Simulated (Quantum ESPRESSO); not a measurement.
# VClO (Pmmn) in Quantum ESPRESSO: reference runs

Reference runs on VClO: the cell as given.

All numbers are computed with Quantum ESPRESSO 7.5; they aren't measurements. Logs are shortened: lines on timing, memory, paths and dates and some standing lists are left out, and cuts for length are marked.

### 1 Starting point

It takes space group Pmmn (No. 59, orthorhombic). The conventional cell has a = 3.300 Å, b = 3.780 Å, c = 7.910 Å, α = 90.00°, β = 90.00°, γ = 90.00°. Around V (site symmetry mm2) lie 4 O at 1.97 to 2.08 Å. Around Cl (site symmetry mm2) lie 2 V at 2.36 Å. O (site symmetry mm2) is surrounded by 4 V at 1.97 to 2.08 Å.

### 2 Single point, PBEsol, collinear spin, ferromagnetic start

pw.in

```
&CONTROL
  calculation = 'scf'
  prefix = 'pwscf'
  outdir = './tmp'
  pseudo_dir = './pseudo'
  tprnfor = .true.
  tstress = .true.
  disk_io = 'low'
/
&SYSTEM
  ibrav = 0
  celldm(1) = 8
  nat = 6
  ntyp = 3
  ecutwfc = 45
  ecutrho = 360
  nbnd = 39
  occupations = 'smearing'
  smearing = 'fd'
  degauss = 0.00367493
  nspin = 2
  starting_magnetization(1) = 0.1538
  starting_magnetization(2) = 0
  starting_magnetization(3) = 0
/
&ELECTRONS
  conv_thr = 1.2d-09
  electron_maxstep = 120
  mixing_beta = 0.3
/
ATOMIC_SPECIES
V     50.9415 v_pbesol_v1.4.uspp.F.UPF
Cl    35.4500 cl_pbesol_v1.4.uspp.F.UPF
O     15.9990 o_pbesol_v1.2.uspp.F.UPF
CELL_PARAMETERS alat
  0.7795120264081   0.0000000000000   0.0000000000000
  0.0000000000000   0.8928955938857   0.0000000000000
  0.0000000000000   0.0000000000000   1.8684667057237
ATOMIC_POSITIONS crystal
V      0.5000000000    0.0000000000    0.8852000000
V      0.0000000000    0.5000000000    0.1148000000
Cl     0.0000000000    0.0000000000    0.6721000000
Cl     0.5000000000    0.5000000000    0.3279000000
O      0.0000000000    0.0000000000    0.0458000000
O      0.5000000000    0.5000000000    0.9542000000
K_POINTS automatic
8 7 4 0 0 0
```

pp_density.in

```
&INPUTPP
  prefix = 'pwscf'
  outdir = './tmp'
  filplot = 'density.dat'
  plot_num = 0
/
&PLOT
  nfile = 1
  filepp(1) = 'density.dat'
  iflag = 3
  output_format = 6
  fileout = 'density.cube'
/
```

pp_potential.in

```
&INPUTPP
  prefix = 'pwscf'
  outdir = './tmp'
  filplot = 'potential.dat'
  plot_num = 11
/
&PLOT
  nfile = 1
  filepp(1) = 'potential.dat'
  iflag = 3
  output_format = 6
  fileout = 'potential.cube'
/
```

pp_spin.in

```
&INPUTPP
  prefix = 'pwscf'
  outdir = './tmp'
  filplot = 'spin.dat'
  plot_num = 6
/
&PLOT
  nfile = 1
  filepp(1) = 'spin.dat'
  iflag = 3
  output_format = 6
  fileout = 'spin.cube'
/
```

Potentials or basis: GBRV 1.5 PBEsol.

Launch:

```sh
$ OMP_NUM_THREADS=1 mpirun -n 2 pw.x -nk 2 -in pw.in > pw.out
$ OMP_NUM_THREADS=1 mpirun -n 1 pp.x -in pp_density.in > pp_density.out
$ OMP_NUM_THREADS=1 mpirun -n 1 pp.x -in pp_potential.in > pp_potential.out
$ OMP_NUM_THREADS=1 mpirun -n 1 pp.x -in pp_spin.in > pp_spin.out
```

pw.out:

```text
This program is part of the open-source Quantum ESPRESSO suite
     for quantum simulation of materials; please cite
[... 13 lines left out ...]
     --------------------
     sticks:   dense  smooth     PW     G-vecs:    dense   smooth      PW
     Sum        1279     645    199                76861    27179    4537

     Using Slab Decomposition

     bravais-lattice index     =            0
     lattice parameter (alat)  =       8.0000  a.u.
     unit-cell volume          =     665.8537 (a.u.)^3
     number of atoms/cell      =            6
     number of atomic types    =            3
     number of electrons       =        52.00
     number of Kohn-Sham states=           39
     kinetic-energy cutoff     =      45.0000  Ry
     charge density cutoff     =     360.0000  Ry
     scf convergence threshold =      1.2E-09
     mixing beta               =       0.3000
     number of iterations used =            8  plain     mixing
     Exchange-correlation= SLA  PW   PSX  PSC
                           (   1   4  10   8   0   0   0)

     celldm(1)=   8.000000  celldm(2)=   0.000000  celldm(3)=   0.000000
     celldm(4)=   0.000000  celldm(5)=   0.000000  celldm(6)=   0.000000

     crystal axes: (cart. coord. in units of alat)
               a(1) = (   0.779512   0.000000   0.000000 )
               a(2) = (   0.000000   0.892896   0.000000 )
               a(3) = (   0.000000   0.000000   1.868467 )

     reciprocal axes: (cart. coord. in units 2 pi/alat)
               b(1) = (  1.282854  0.000000  0.000000 )
               b(2) = (  0.000000  1.119952  0.000000 )
               b(3) = (  0.000000  0.000000  0.535198 )

     PseudoPot. # 1 for V  read from file:
     v_pbesol_v1.4.uspp.F.UPF
     Pseudo is Ultrasoft + core correction, Zval = 13.0
     Generated by new atomic code, or converted to UPF format
     Using radial grid of  853 points,  6 beta functions with:
                l(1) =   0
                l(2) =   0
                l(3) =   1
                l(4) =   1
                l(5) =   2
                l(6) =   2
     Q(r) pseudized with  8 coefficients,  rinner =    1.100   1.100   1.100
                                                       1.100   1.100

     PseudoPot. # 2 for Cl read from file:
     cl_pbesol_v1.4.uspp.F.UPF
     Pseudo is Ultrasoft + core correction, Zval =  7.0
     Generated by new atomic code, or converted to UPF format
     Using radial grid of  909 points,  6 beta functions with:
                l(1) =   0
                l(2) =   0
                l(3) =   1
                l(4) =   1
                l(5) =   2
                l(6) =   2
     Q(r) pseudized with  8 coefficients,  rinner =    1.300   1.300   1.300
                                                       1.300   1.300

     PseudoPot. # 3 for O  read from file:
     o_pbesol_v1.2.uspp.F.UPF
     Pseudo is Ultrasoft + core correction, Zval =  6.0
     Generated by new atomic code, or converted to UPF format
     Using radial grid of  737 points,  5 beta functions with:
                l(1) =   0
                l(2) =   0
                l(3) =   1
                l(4) =   1
                l(5) =   2
     Q(r) pseudized with  8 coefficients,  rinner =    0.900   0.900   0.900
                                                       0.900   0.900

     atomic species   valence    mass     pseudopotential
     V                13.00    50.94150     V ( 1.00)
     Cl                7.00    35.45000     Cl( 1.00)
     O                 6.00    15.99900     O ( 1.00)

     Starting magnetic structure
     atomic species   magnetization
     V               0.154
     Cl              0.000
     O               0.000

      8 Sym. Ops., with inversion, found ( 4 have fractional translation)

   Cartesian axes

     site n.     atom                  positions (alat units)
         1        V      tau(   1) = (   0.3897560   0.0000000   1.6539667  )
         2        V      tau(   2) = (   0.0000000   0.4464478   0.2145000  )
         3        Cl     tau(   3) = (   0.0000000   0.0000000   1.2557965  )
         4        Cl     tau(   4) = (   0.3897560   0.4464478   0.6126702  )
         5        O      tau(   5) = (   0.0000000   0.0000000   0.0855758  )
         6        O      tau(   6) = (   0.3897560   0.4464478   1.7828909  )

     number of k points=    60  Fermi-Dirac smearing, width (Ry)=  0.0037
                       cart. coord. in units 2pi/alat
        k(    1) = (   0.0000000   0.0000000   0.0000000), wk =   0.0044643
        k(    2) = (   0.0000000   0.0000000   0.1337995), wk =   0.0089286
        k(    3) = (   0.0000000   0.0000000  -0.2675991), wk =   0.0044643
        k(    4) = (   0.0000000   0.1599931   0.0000000), wk =   0.0089286
        k(    5) = (   0.0000000   0.1599931   0.1337995), wk =   0.0178571
        k(    6) = (   0.0000000   0.1599931  -0.2675991), wk =   0.0089286
[... 52 lines left out ...]
        k(   59) = (  -0.6414269   0.4799793   0.1337995), wk =   0.0178571
        k(   60) = (  -0.6414269   0.4799793  -0.2675991), wk =   0.0089286

     Dense  grid:    76861 G-vectors     FFT dimensions: (  40,  48,  96)

     Smooth grid:    27179 G-vectors     FFT dimensions: (  30,  32,  64)

     Check: negative core charge=   -0.000002
     Generating pointlists ...
     new r_m :   0.1917 (alat units)  1.5335 (a.u.) for type    1
     new r_m :   0.2298 (alat units)  1.8387 (a.u.) for type    2
     new r_m :   0.1917 (alat units)  1.5335 (a.u.) for type    3

     Initial potential from superposition of free atoms

     starting charge      51.9977, renormalised to      52.0000

     negative rho (up, down):  1.571E-02 1.570E-02
     Starting wfcs are   36 randomized atomic wfcs +    3 random wfcs

     Self-consistent Calculation

     iteration #  1     ecut=    45.00 Ry     beta= 0.30
     Davidson diagonalization with overlap
     ethr =  1.00E-02,  avg # of iterations =  5.9

     negative rho (up, down):  1.560E-02 1.609E-02

     total energy              =    -421.08195819 Ry
     estimated scf accuracy    <       1.05864034 Ry

     total magnetization       =     4.00 Bohr mag/cell
     absolute magnetization    =     4.09 Bohr mag/cell

     iteration #  2     ecut=    45.00 Ry     beta= 0.30
     Davidson diagonalization with overlap
     ethr =  2.04E-03,  avg # of iterations =  2.3

     negative rho (up, down):  1.549E-02 1.628E-02

     total energy              =    -421.30109037 Ry
     estimated scf accuracy    <       0.12342067 Ry

     total magnetization       =     4.00 Bohr mag/cell
     absolute magnetization    =     4.20 Bohr mag/cell

     iteration #  3     ecut=    45.00 Ry     beta= 0.30
     Davidson diagonalization with overlap
     ethr =  2.37E-04,  avg # of iterations =  3.3

     negative rho (up, down):  1.515E-02 1.798E-02

     total energy              =    -421.32419174 Ry
     estimated scf accuracy    <       0.02442761 Ry

     total magnetization       =     4.00 Bohr mag/cell
     absolute magnetization    =     4.15 Bohr mag/cell

     iteration #  4     ecut=    45.00 Ry     beta= 0.30
     Davidson diagonalization with overlap
     ethr =  4.70E-05,  avg # of iterations =  4.5

     negative rho (up, down):  1.499E-02 1.848E-02

     total energy              =    -421.32739289 Ry
     estimated scf accuracy    <       0.00621870 Ry

     total magnetization       =     4.00 Bohr mag/cell
     absolute magnetization    =     4.20 Bohr mag/cell

     iteration #  5     ecut=    45.00 Ry     beta= 0.30
     Davidson diagonalization with overlap
     ethr =  1.20E-05,  avg # of iterations =  3.2

     negative rho (up, down):  1.488E-02 1.878E-02

     total energy              =    -421.32840040 Ry
     estimated scf accuracy    <       0.00094656 Ry

     total magnetization       =     4.00 Bohr mag/cell
     absolute magnetization    =     4.20 Bohr mag/cell

     iteration #  6     ecut=    45.00 Ry     beta= 0.30
     Davidson diagonalization with overlap
     ethr =  1.82E-06,  avg # of iterations =  4.1

     negative rho (up, down):  1.483E-02 1.887E-02

     total energy              =    -421.32858949 Ry
     estimated scf accuracy    <       0.00039376 Ry

     total magnetization       =     4.00 Bohr mag/cell
     absolute magnetization    =     4.20 Bohr mag/cell

     iteration #  7     ecut=    45.00 Ry     beta= 0.30
     Davidson diagonalization with overlap
     ethr =  7.57E-07,  avg # of iterations =  1.6

     negative rho (up, down):  1.480E-02 1.884E-02

     total energy              =    -421.32866639 Ry
     estimated scf accuracy    <       0.00002627 Ry

     total magnetization       =     4.00 Bohr mag/cell
     absolute magnetization    =     4.21 Bohr mag/cell

     iteration #  8     ecut=    45.00 Ry     beta= 0.30
     Davidson diagonalization with overlap
     ethr =  5.05E-08,  avg # of iterations =  3.3

     negative rho (up, down):  1.480E-02 1.883E-02

     total energy              =    -421.32867464 Ry
     estimated scf accuracy    <       0.00000222 Ry

     total magnetization       =     4.00 Bohr mag/cell
     absolute magnetization    =     4.21 Bohr mag/cell

     iteration #  9     ecut=    45.00 Ry     beta= 0.30
     Davidson diagonalization with overlap
     ethr =  4.27E-09,  avg # of iterations =  3.5

     negative rho (up, down):  1.479E-02 1.881E-02

     total energy              =    -421.32867584 Ry
     estimated scf accuracy    <       0.00000060 Ry

     total magnetization       =     4.00 Bohr mag/cell
     absolute magnetization    =     4.22 Bohr mag/cell

     iteration # 10     ecut=    45.00 Ry     beta= 0.30
     Davidson diagonalization with overlap
     ethr =  1.15E-09,  avg # of iterations =  2.0

     negative rho (up, down):  1.479E-02 1.881E-02

     total energy              =    -421.32867615 Ry
     estimated scf accuracy    <       0.00000031 Ry

     total magnetization       =     4.00 Bohr mag/cell
     absolute magnetization    =     4.22 Bohr mag/cell

     iteration # 11     ecut=    45.00 Ry     beta= 0.30
     Davidson diagonalization with overlap
     ethr =  6.02E-10,  avg # of iterations =  1.1

     negative rho (up, down):  1.479E-02 1.881E-02

     total energy              =    -421.32867627 Ry
     estimated scf accuracy    <       0.00000002 Ry

     total magnetization       =     4.00 Bohr mag/cell
     absolute magnetization    =     4.22 Bohr mag/cell

     iteration # 12     ecut=    45.00 Ry     beta= 0.30
     Davidson diagonalization with overlap
     ethr =  3.45E-11,  avg # of iterations =  2.0

     negative rho (up, down):  1.479E-02 1.881E-02

     total energy              =    -421.32867632 Ry
     estimated scf accuracy    <          2.9E-09 Ry

     total magnetization       =     4.00 Bohr mag/cell
     absolute magnetization    =     4.22 Bohr mag/cell

     iteration # 13     ecut=    45.00 Ry     beta= 0.30
     Davidson diagonalization with overlap
     ethr =  5.57E-12,  avg # of iterations =  2.0

     negative rho (up, down):  1.479E-02 1.881E-02

     Magnetic moment per site  (integrated on atomic sphere of radius R)
     atom   1 (R=0.192)  charge=  9.7589  magn=  1.5069
     atom   2 (R=0.192)  charge=  9.7589  magn=  1.5069
     atom   3 (R=0.230)  charge=  5.1296  magn= -0.0095
     atom   4 (R=0.230)  charge=  5.1296  magn= -0.0095
     atom   5 (R=0.192)  charge=  5.4380  magn= -0.0254
     atom   6 (R=0.192)  charge=  5.4380  magn= -0.0254

     End of self-consistent calculation

     Number of k-points >= 100: set verbosity='high' to print the bands.

     the Fermi energy is     7.5261 ev

!    total energy              =    -421.32867635 Ry
     estimated scf accuracy    <          7.7E-10 Ry
     smearing contrib. (-TS)   =      -0.00354142 Ry
     internal energy E=F+TS    =    -421.32513494 Ry

     The total energy is F=E-TS. E is the sum of the following terms:
     one-electron contribution =    -379.66369948 Ry
     hartree contribution      =     207.98340151 Ry
     xc contribution           =     -72.08178836 Ry
     ewald contribution        =    -177.56304860 Ry

     total magnetization       =     4.00 Bohr mag/cell
     absolute magnetization    =     4.22 Bohr mag/cell

     convergence has been achieved in  13 iterations

     negative rho (up, down):  1.479E-02 1.881E-02

     Forces acting on atoms (cartesian axes, Ry/au):

     atom    1 type  1   force =     0.00000000    0.00000000    0.01108758
     atom    2 type  1   force =     0.00000000    0.00000000   -0.01108758
     atom    3 type  2   force =     0.00000000    0.00000000    0.01083516
     atom    4 type  2   force =     0.00000000    0.00000000   -0.01083516
     atom    5 type  3   force =     0.00000000    0.00000000    0.00394366
     atom    6 type  3   force =     0.00000000    0.00000000   -0.00394366

     Total force =     0.022622     Total SCF correction =     0.000055

     Computing stress (Cartesian axis) and pressure

     negative rho (up, down):  1.479E-02 1.881E-02
          total   stress  (Ry/bohr**3)                   (kbar)     P=      -27.76
  -0.00015299   0.00000000   0.00000000          -22.51        0.00        0.00
   0.00000000  -0.00023630   0.00000000            0.00      -34.76        0.00
   0.00000000   0.00000000  -0.00017692            0.00        0.00      -26.03

=------------------------------------------------------------------------------=
   JOB DONE.
=------------------------------------------------------------------------------=
```

Wall time 3 min (2 MPI ranks of Arm Neoverse V2, shared host); peak memory 0.66 GiB.

What came out:

```yaml
Free_energy: -5732.4687 eV
Pressure: -2.8 GPa
Largest_force: 0.285 eV/Å
Band_gap_on_the_k_mesh: none (metal or under the smearing width)
Net_moment: 4.00 μB per cell
Absolute_moment: 4.22 μB per cell
Site_moments: V +1.51; Cl -0.01; O -0.03 μB
Valence_electrons_inside_the_program's_atomic_spheres: V 9.76; Cl 5.13; O 5.44
```

Forces in eV/Å, atoms in the order of the input:
```
V    0.000  0.000  0.285
V    0.000  0.000 -0.285
Cl   0.000  0.000  0.279
Cl   0.000  0.000 -0.279
O    0.000  0.000  0.101
O    0.000  0.000 -0.101
```

Stress tensor (GPa, compression positive):
```
-2.25  0.00  0.00
 0.00 -3.48  0.00
 0.00  0.00 -2.60
```

Caveat: semilocal functionals often make such compounds metallic where correlation or magnetic order opens a gap, which also shifts bond lengths.
